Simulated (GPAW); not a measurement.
# HfTe2 (P-3m1) in GPAW: settings compared, part 3 of 3

GPAW 26.7.0.

## 6. Single point, PBEsol

The input, run.py:

```python
from ase.dft.bandgap import bandgap
from ase.io import read, write
from ase.units import GPa
from gpaw import GPAW, PW, setup_paths

setup_paths.insert(0, '.')

atoms = read('HfTe2.xyz')

calc = GPAW(mode=PW(600),
            xc='PBEsol',
            kpts={'size': (8, 8, 4), 'gamma': True},
            occupations={'name': 'methfessel-paxton', 'order': 0, 'width': 0.1},
            nbands=24,
            convergence={'density': 1e-05, 'energy': 1e-05},
            maxiter=150,
            txt='gpaw.txt')
atoms.calc = calc
energy = atoms.get_potential_energy()
forces = atoms.get_forces()
stress = atoms.get_stress()
calc.write('gs.gpw')
write('result.traj', atoms)
print(f'Energy: {energy:.6f} eV')
print('Forces (eV/A):')
print(forces.round(4))
print('Stress (GPa):', (stress / GPa).round(3))
print('Fermi level:', round(calc.get_fermi_level(), 4), 'eV')
print(f'Gap: {bandgap(calc)[0]:.4f} eV, direct: {bandgap(calc, direct=True)[0]:.4f} eV')
```

The input, HfTe2.xyz:

```xyz
3
Lattice="3.9924001523 0.0000000000 0.0000000000 -1.9962000762 3.4575199540 0.0000000000 0.0000000000 0.0000000000 7.0323627100" Properties=species:S:1:pos:R:3 pbc="T T T"
Hf     0.0000000000      0.0000000000      0.0000000000
Te     1.9962000763      1.1525066512      5.2932548408
Te    -0.0000000002      2.3050133028      1.7391078692
```

Potentials or basis: PAW data sets generated in the run's folder for this functional, pw.

Command:

```bash
$ gpaw-setup -f PBEsol Hf Te
$ OMP_NUM_THREADS=1 python run.py
```

gpaw.txt:

```text
__  _  _
 | _ |_)|_||  |
 |__||  | ||/\| - 26.7.0

Input parameters:
  mode=PW(ecut=600.0),
  convergence={'density': 1e-05, 'energy': 1e-05},
  kpts=MonkhorstPack(size=(8, 8, 4), gamma=True),
  maxiter=150,
  nbands=24,
  occupations=Occupations(name='methfessel-paxton', order=0, width=0.1),
  xc=XC(name='PBEsol')

Diagonalizing LCAO Hamiltonian
Converting LCAO to pw mode

             Te

         Te

       Hf

Atoms  # Å, Bohr magnetons
|   | symbol |         x |        y |        z |    initial magnetic moments |
|---|--------|-----------|----------|----------|-----------------------------|
| 0 |     Hf |  0.000000 | 0.000000 | 0.000000 | ( 0.0000,  0.0000,  0.0000) |
| 1 |     Te |  1.996200 | 1.152507 | 5.293255 | ( 0.0000,  0.0000,  0.0000) |
| 2 |     Te | -0.000000 | 2.305013 | 1.739108 | ( 0.0000,  0.0000,  0.0000) |

Unit cell  # Å
| periodic |         x |        y |        z |  lengths |     angles |
|----------|-----------|----------|----------|----------|------------|
|      yes |  3.992400 | 0.000000 | 0.000000 | 3.992400 |  90.000000 |
|      yes | -1.996200 | 3.457520 | 0.000000 | 3.992400 |  90.000000 |
|      yes |  0.000000 | 0.000000 | 7.032363 | 7.032363 | 120.000000 |

Number of symmetries: 12
Symmetry operations  # r_c * U_cc + t_c -> r_c
|    | kind |            matrix            |
|----|------|------------------------------|
|  0 |  σ   |  1, 1, 0,  0,-1, 0,  0, 0, 1 |
|  1 |  S6  |  1, 1, 0, -1, 0, 0,  0, 0,-1 |
|  2 |  E   |  1, 0, 0,  0, 1, 0,  0, 0, 1 |
|  3 |  C2  |  1, 0, 0, -1,-1, 0,  0, 0,-1 |
|  4 |  C2  |  0, 1, 0,  1, 0, 0,  0, 0,-1 |
|  5 |  C3  |  0, 1, 0, -1,-1, 0,  0, 0, 1 |
|  6 |  S6  |  0,-1, 0,  1, 1, 0,  0, 0,-1 |
|  7 |  σ   |  0,-1, 0, -1, 0, 0,  0, 0, 1 |
|  8 |  σ   | -1, 0, 0,  1, 1, 0,  0, 0, 1 |
|  9 |  i   | -1, 0, 0,  0,-1, 0,  0, 0,-1 |
| 10 |  C3  | -1,-1, 0,  1, 0, 0,  0, 0, 1 |
| 11 |  C2  | -1,-1, 0,  0, 1, 0,  0, 0,-1 |

BZ-sampling:
  Number of BZ points: 256
  Number of IBZ points: 35

  Monkhorst-Pack size: [8, 8, 4]
  Monkhorst-Pack shift: [0.0625, 0.0625, 0.125]

K-points  # in reciprocal-cell coordinates
|     |                                coordinates |     weight |
|-----|--------------------------------------------|------------|
|   0 | (  0.00000000,   0.00000000,   0.00000000) | 0.00390625 |
|   1 | (  0.00000000,   0.00000000,   0.25000000) | 0.00781250 |
|   2 | (  0.00000000,   0.00000000,   0.50000000) | 0.00390625 |
|   3 | (  0.12500000,   0.00000000,  -0.25000000) | 0.02343750 |
|   4 | (  0.12500000,   0.00000000,   0.00000000) | 0.02343750 |
|   5 | (  0.12500000,   0.00000000,   0.25000000) | 0.02343750 |
|   6 | (  0.12500000,   0.00000000,   0.50000000) | 0.02343750 |
|   7 | (  0.25000000,  -0.12500000,   0.00000000) | 0.02343750 |
|   8 | (  0.25000000,  -0.12500000,   0.25000000) | 0.04687500 |
|   9 | (  0.25000000,  -0.12500000,   0.50000000) | 0.02343750 |
| ... |                                            |            |
|  34 | (  0.50000000,   0.50000000,   0.50000000) | 0.01171875 |

Plane wave coefficients: 3258
Cutoff: 600.0 eV

Spin-components: 1 (collinear spins)
Bands:           24
Projectors:      16
Spin-degeneracy: 2
Datatype:        complex128

Parallelization:
  kpt:    1
  domain: 1
  band:   1

Density:
  Valence electrons: 24.0
  Components: 1
  Grid points: [24 24 40]
  Charge: 0.0  # |e|

Potential:
  Grid points: [24 24 40]

species:
  Hf:
    name:    Hafnium
    Z:       72.0
    valence: 12
    core:    60
    charge:  0.0  # [|e|]
    compensation charges:
      type: gauss
      rc: 0.41  # [Å]
      lmax: 2
    cutoffs:
      filter: 2.36  # [Å]
      core: 4.02  # [Å]
    projectors
    | kind |    occ | energy [eV] | rcut [Å] |
    |------|--------|-------------|----------|
    |   5s |  2.000 |     -66.855 |    1.397 |
    |   6s |  2.000 |      -5.120 |    1.397 |
    |   5p |  6.000 |     -35.615 |    1.307 |
    |   6p |  0.000 |      -1.375 |    1.307 |
    |   5d |  2.000 |      -2.724 |    1.334 |
    |    d |        |      24.487 |    1.334 |

    Using partial waves for Hf as LCAO basis

  Te:
    name:    Tellurium
    Z:       52.0
    valence: 6
    core:    46
    charge:  0.0  # [|e|]
    compensation charges:
      type: gauss
      rc: 0.36  # [Å]
      lmax: 2
    cutoffs:
      filter: 2.09  # [Å]
      core: 3.17  # [Å]
    projectors
    | kind |    occ | energy [eV] | rcut [Å] |
    |------|--------|-------------|----------|
    |   5s |  2.000 |     -15.132 |    1.180 |
    |   5p |  4.000 |      -5.970 |    1.196 |
    |    s |        |      12.080 |    1.180 |
    |    p |        |      21.241 |    1.196 |
    |    d |        |       0.000 |    1.238 |

    Using partial waves for Te as LCAO basis

Reference energy: -779186.192474  # eV

eigensolver:
  PPCG
  Converge bands: occupied
  niter=2

density mixing:
  MSR1-Mixer
  Pratt-step length: 0.05
  Maximum mixing coefficient: 0.75
  Old densities: 10
  SVD Regularization: 0.005
  Good broyden scale: 1.0
  Trust region scale: 1.0
  Backstep threshold: 4.0
  History deletion threshold: 6.0
  Fourier metric: weight=20.0, sigma=0.015

occupation numbers:
  Methfessel-Paxton:
    width: 0.1000  # eV
    order: 0

poisson solver:
  ecut: 4800.0  # eV

xc functional:
  name: PBEsol with 2 nearest neighbor stencil

convergence criteria:
- Maximum integral of absolute [dens]ity change: 1e-05 electrons / valence electron
- Maximum [total energy] change in last 3 cyles: 1e-05 eV / valence electron
- Maximum integral of absolute [eigenst]ate change: 4e-08 eV^2 / valence electron
maximum number of iterations: 150

SCF iterations
|iter     | |      energy | eigst |  dens |
|---------|-|-------------|-------|-------|
|iter:   1| |  -17.902804 | -0.24 |       |
|iter:   2| |  -17.837830 | -2.24 | -1.16 |
|iter:   3| |  -17.652863 | -1.93 | -1.20 |
|iter:   4| |  -17.642680 | -2.77 | -1.60 |
|iter:   5| |  -17.641590 | -3.79 | -1.95 |
|iter:   6| |  -17.639936 | -4.11 | -2.22 |
|iter:   7| |  -17.639939 | -5.53 | -3.16 |
|iter:   8| |  -17.639939c| -6.86 | -3.89 |
|iter:   9| |  -17.639940c| -8.09c| -4.43 |
|iter:  10| |  -17.639940c| -8.71c| -5.27c|

Converged in 10 steps
Energy contributions relative to reference atoms: (reference = -779186.192474)

Energy contributions:
  Kinetic:          19.092482
  Coulomb:         -20.984187
  Zero:             -0.163381
  External:          0.000000
  Xc:              -15.582860
  Entropy:          -0.003987
  Spinorbit:         0.000000
  ----------------------------
  Free energy:     -17.641933
  Extrapolated:    -17.639940

dipole moment: (-7.254351, -12.564905, -25.556171)  # |e|*Ang

Fermi level: 5.612
Eigenvalues  # (at kpt = [0.000, 0.000, 0.000])
| band index |      eig [eV] | occ [0-2] |
|------------|---------------|-----------|
|          0 |       -57.200 |     2.000 |
|        ... |               |           |
|          2 |       -25.981 |     2.000 |
|          3 |       -25.980 |     2.000 |
|          4 |        -6.438 |     2.000 |
|          5 |        -5.162 |     2.000 |
|          6 |         0.679 |     2.000 |
|          7 |         3.435 |     2.000 |
|          8 |         3.435 |     2.000 |
|          9 |         5.409 |     1.996 |
|         10 |         5.935 |     0.000 |
|         11 |         5.935 |     0.000 |
|         12 |         6.451 |     0.000 |
|         13 |         6.477 |     0.000 |
|         14 |         6.477 |     0.000 |
|         15 |         9.619 |     0.000 |
|         16 |         9.619 |     0.000 |
|         17 |         9.657 |     0.000 |
|        ... |               |           |
|         23 |        16.294 |     0.000 |

No gap
No difference between direct/indirect transitions

Forces  # eV/Ang
|        x |        y |        z |
|----------|----------|----------|
| -0.00000 | -0.00000 |  0.00000 |  # Hf   0
|  0.00000 | -0.00000 |  0.02573 |  # Te   1
| -0.00000 |  0.00000 | -0.02573 |  # Te   2

Stress tensor  # eV/Ang^3
|        x |        y |        z |
|----------|----------|----------|
| 0.016442 | 0.000000 | 0.000000 |
| 0.000000 | 0.016442 | 0.000000 |
| 0.000000 | 0.000000 | 0.007496 |

# Writing to gs.gpw (mode='')
```

Run time: 50 s. Hardware: 1 thread of Intel Xeon Platinum 8175M at 2.50GHz (Skylake/Cascade Lake), shared host; peak memory 0.23 GiB.

Results:

```
Free energy            : -17.6419 eV
Pressure               : -2.2 GPa
Largest force          : 0.026 eV/Å
Band gap on the k mesh : none (metal or under the smearing width)
```

Forces in eV/Å, atoms in the order of the input:
```
Hf   0.000  0.000  0.000
Te   0.000  0.000  0.026
Te   0.000  0.000 -0.026
```

Stress tensor (GPa, compression positive):
```
-2.63  0.00  0.00
 0.00 -2.63  0.00
 0.00  0.00 -1.20
```

Caveat: this functional lacks dispersion, which binds the layers, so the pressure and a relaxed spacing across them are unreliable. Spin-orbit coupling is left out, which matters for the levels of Hf, Te.

## 7. Overview

| task | level | potentials or basis | cell | smearing | optimizer | fmax | max steps | target pressure | convergence | gap on the mesh (eV) | pressure (GPa) | largest force (eV/Å) |
| --- | --- | --- | --- | --- | --- | --- | --- | --- | --- | --- | --- | --- |
| relaxation of cell and atoms | revPBE+D3(BJ) | the program's PAW data sets (release 1.2.1) made for this functional, pw | relaxed to 2 GPa | fermi-dirac 0.05 eV | LBFGS | 0.02 eV/Å | 100 | 2 GPa | density=1e-05 forces=0.0001 | none | 2.0 | - |
| relaxation of cell and atoms | BLYP+D4 | PAW data sets generated in the run's folder for this functional, pw | relaxed | fermi-dirac 0.05 eV | FIRE | 0.02 eV/Å | 40 | - | density=1e-05 forces=0.0001 | none | 0.0 | - |
| single point | PBE | GPAW PAW data sets (gpaw-data 1.2.1), pw | as given | gaussian 0.029 eV | - | - | - | - | - | none | 0.5 | 0.20 |
| single point | PBE | GPAW PAW data sets (gpaw-data 1.2.1), pw | as given | gaussian 0.03 eV | - | - | - | - | - | none | 0.5 | 0.20 |
| single point | PBEsol | PAW data sets generated in the run's folder for this functional, pw | as given | gaussian 0.1 eV | - | - | - | - | - | none | -2.2 | 0.03 |

Alike in all rows: no spin polarisation; k mesh 8 × 8 × 4; cutoff (eV) 600.

Caveats: this functional lacks dispersion, which binds the layers, so the pressure and a relaxed spacing across them are unreliable (some runs); the real-space grid changes only in steps as the cell moves (some runs).

Absolute energies hang on the potentials; compare differences alone.
